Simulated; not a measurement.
Molecular dynamics on a 2×2×1 supercell (24 atoms) of NbSiAs (P4/nmm), relaxed with r2SCAN. Forces come from PBEsol in a plane-wave code: a Langevin thermostat at fixed volume, 1700 K, steps of 1 fs. Classical nuclei, no spin polarisation; a few dozen steps show the first response, not equilibrium.

```yaml
crystal:
  lattice:
    - [7.012115316, 0.0, 0.0]
    - [0.0, 7.012115316, 0.0]
    - [0.0, 0.0, 7.9059200136]
  atoms:
    - { symbol: Nb, position: [0.25, 0.0, 0.2545411559] }
    - { symbol: Nb, position: [0.0, 0.25, 0.7454588441] }
    - { symbol: Si, position: [0.0, 0.0, 0.0] }
    - { symbol: Si, position: [0.25, 0.25, 0.0] }
    - { symbol: As, position: [0.25, 0.0, 0.6125581788] }
    - { symbol: As, position: [0.0, 0.25, 0.3874418212] }
    - { symbol: Nb, position: [0.25, 0.5, 0.2545411559] }
    - { symbol: Nb, position: [0.0, 0.75, 0.7454588441] }
    - { symbol: Si, position: [0.0, 0.5, 0.0] }
    - { symbol: Si, position: [0.25, 0.75, 0.0] }
    - { symbol: As, position: [0.25, 0.5, 0.6125581788] }
    - { symbol: As, position: [0.0, 0.75, 0.3874418212] }
    - { symbol: Nb, position: [0.75, 0.0, 0.2545411559] }
    - { symbol: Nb, position: [0.5, 0.25, 0.7454588441] }
    - { symbol: Si, position: [0.5, 0.0, 0.0] }
    - { symbol: Si, position: [0.75, 0.25, 0.0] }
    - { symbol: As, position: [0.75, 0.0, 0.6125581788] }
    - { symbol: As, position: [0.5, 0.25, 0.3874418212] }
    - { symbol: Nb, position: [0.75, 0.5, 0.2545411559] }
    - { symbol: Nb, position: [0.5, 0.75, 0.7454588441] }
    - { symbol: Si, position: [0.5, 0.5, 0.0] }
    - { symbol: Si, position: [0.75, 0.75, 0.0] }
    - { symbol: As, position: [0.75, 0.5, 0.6125581788] }
    - { symbol: As, position: [0.5, 0.75, 0.3874418212] }
kpoints:
  mp_grid: { grid: [2, 2, 2] }
hamiltonian:
  xc: pbesol
scf:
  occupations: { method: fermi_dirac, width: 0.146 }
md:
  ensemble: nvt_langevin
  temperature: 1700
  timestep: 1.0
  n_steps: 30
  initial_velocities: maxwell_boltzmann
  seed: 7340
```

Run as `dft run input.yaml --threads 4 --pin off --max-ram 4608MiB --backend cpu --events-out ev --progress --plain --runs-dir out`. It took 5.7 min on 4 threads of Arm Neoverse N1 (shared host), load about 0.7 per core; peak host memory 2 GiB.

**Question.** How do temperature and energy develop?

**Answer.** The temperature starts at 1629 K, is lowest at step 25 (637 K, 25 fs) and ends at 806 K. The thermostat hasn't had time to restore it. The atoms start on their lattice sites with kinetic energy alone, so much of it first passes into potential energy. By the last step the atoms have moved 0.16 Å in the root mean square, the drift of the whole cell taken out, 0.26 Å at most.
```csv
step,t (fs),T (K),free energy F from step 0 (meV/atom),kinetic energy (meV/atom),largest force (eV/Å)
0,0,1629,0.0,210.6,0.09
1,1,1570,0.4,203.0,0.25
2,2,1457,1.7,188.3,0.45
3,3,1423,3.8,183.9,0.68
4,4,1375,6.7,177.8,0.94
5,5,1299,10.5,167.9,1.21
6,6,1247,15.0,161.2,1.47
7,7,1231,20.1,159.1,1.73
8,8,1244,26.0,160.8,1.99
9,9,1186,32.3,153.4,2.24
10,10,1202,39.0,155.4,2.48
11,11,1115,46.1,144.2,2.70
12,12,1115,53.2,144.1,2.88
13,13,1073,60.5,138.7,3.05
14,14,1023,68.0,132.3,3.21
15,15,1025,75.8,132.5,3.35
16,16,926,83.5,119.7,3.46
17,17,908,91.0,117.3,3.56
18,18,922,98.3,119.1,3.65
19,19,839,105.1,108.4,3.73
20,20,768,111.3,99.3,3.82
21,21,700,117.0,90.4,3.93
22,22,700,122.0,90.4,4.04
23,23,673,126.6,86.9,4.13
24,24,684,130.7,88.5,4.18
25,25,637,133.9,82.3,4.20
26,26,671,136.2,86.8,4.18
27,27,681,137.6,88.0,4.15
28,28,667,138.5,86.2,4.11
29,29,760,139.4,98.2,4.08
30,30,806,140.0,104.2,4.03
```

Positions (Å) and forces (eV/Å) at step 30:
```
Nb   1.828   0.112   2.103    -0.758  -0.407  -1.990
Nb  -0.162   1.783   5.867     1.881  -1.092   2.042
Si   0.034  -0.047  -0.082    -0.196   0.576   0.685
Si   1.861   1.728  -0.060    -2.401  -0.572   0.034
As   1.690   0.005   4.822     0.363  -0.308   0.427
As   0.082   1.920   3.228    -0.124  -1.832  -1.232
Nb   1.679   3.408   1.848     2.391   1.162   3.031
Nb   0.034   5.213   5.875    -0.164  -0.061   0.268
Si   0.046   3.565   0.083    -1.104  -0.669  -2.006
Si   1.866   5.290   0.008    -0.678  -0.022  -0.164
As   1.733   3.265   4.878     0.386   1.592  -0.123
As   0.109   5.250   2.957    -0.644   0.483   0.617
Nb   5.194  -0.109   1.906     1.275   0.983   2.807
Nb   3.598   1.665   5.902    -1.177   0.940  -0.649
Si   3.559   0.076  -0.064    -0.650  -1.929   0.600
Si   5.134   1.733   0.226     2.316   0.454  -1.996
As   5.265  -0.007   4.969     0.083  -1.242  -1.259
As   3.672   1.844   2.966    -1.384  -1.077   0.749
Nb   5.359   3.448   2.058    -0.789   1.883  -0.657
Nb   3.508   5.240   5.912    -0.031  -0.505  -0.326
Si   3.463   3.358  -0.066     0.987   2.183   0.112
Si   5.224   5.292   0.077     0.184  -1.393  -1.362
As   5.266   3.371   4.757    -0.623   1.809   0.690
As   3.392   5.343   3.118     0.856  -0.957  -0.299
```

Overlapping bands make a metal at that level, for which these meshes are coarse; small forces, stresses and energy differences are uncertain. A small overlap in a semilocal functional can be an artefact that a hybrid or GW lifts.
